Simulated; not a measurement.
## Pressure against volume: CsBr

```cif
data_structure
_symmetry_space_group_name_H-M 'Fm-3m'
_symmetry_Int_Tables_number 225
_cell_length_a 7.3221
_cell_length_b 7.3221
_cell_length_c 7.3221
_cell_angle_alpha 90.000
_cell_angle_beta 90.000
_cell_angle_gamma 90.000
_cell_volume 392.56
loop_
_atom_site_label
_atom_site_type_symbol
_atom_site_symmetry_multiplicity
_atom_site_Wyckoff_symbol
_atom_site_fract_x
_atom_site_fract_y
_atom_site_fract_z
_atom_site_occupancy
Cs1 Cs 4 a 0.00000 0.00000 0.00000 1
Br1 Br 4 b 0.50000 0.00000 0.00000 1
```

The runs use the primitive cell with vectors (0.000, 3.661, 3.661), (3.661, 0.000, 3.661), (3.661, 3.661, 0.000) Å, to which the k mesh refers.

Structure from Materials Project entry mp-571222 (possibly hypothetical), not relaxed further.

No spin–orbit coupling, which matters for the heavy atoms here.

Methods: DFT, PBEsol, all-electron LAPW, scalar-relativistic; DFT, PBEsol, PAW with the program's default frozen-core files, scalar-relativistic.

For LAPW: a Γ-centred 6×6×6 k mesh, Fermi–Dirac smearing of 0.02 eV, basis error target 0.5 meV/atom, no spin polarisation. PAW takes a cutoff of 420 eV at this cell (files made with PBE, cores remade for this functional). The runs share mesh, smearing and spin set-up. Plane-wave (PAW) pressures include the program's estimate of the Pulay term.

The cell above is scaled evenly, with fractional coordinates and shape held.

Q: Estimate the equilibrium volume and bulk modulus that LAPW (all electrons) gives for this fixed shape.

A: V0 = 46.55 Å³/atom, B0 = 13 GPa, B0′ = 5.3, from a third-order Birch–Murnaghan fit to these pressures:
```
V/V(cell)  V (Å³/atom)  P, LAPW (GPa)  P, PAW (GPa)  gap on the k mesh, LAPW (eV)  free energy over the lowest listed, PAW (meV/atom)
   0.9405       46.150           0.11          0.11                          4.36                                                 0.0
   0.9700       47.597          -0.26         -0.26                          4.28                                                 0.7
   1.0000       49.070          -0.57         -0.57                          4.22                                                 4.6
   1.0300       50.542          -0.83         -0.83                          4.15                                                11.1
   1.0600       52.014          -1.03         -1.03                          4.09                                                19.7
```

PAW's V0 lies 0.00 % from the all-electron value and its B0 0.1 %. Symmetry fixes shape and coordinates here, so this is the relaxed modulus.

Time and hardware: 10 timed runs behind this (inputs of 2 atoms) took 2.9 to 10 s of wall time each (median 3.7 s), on one thread (processor not recorded). The program was a development build.
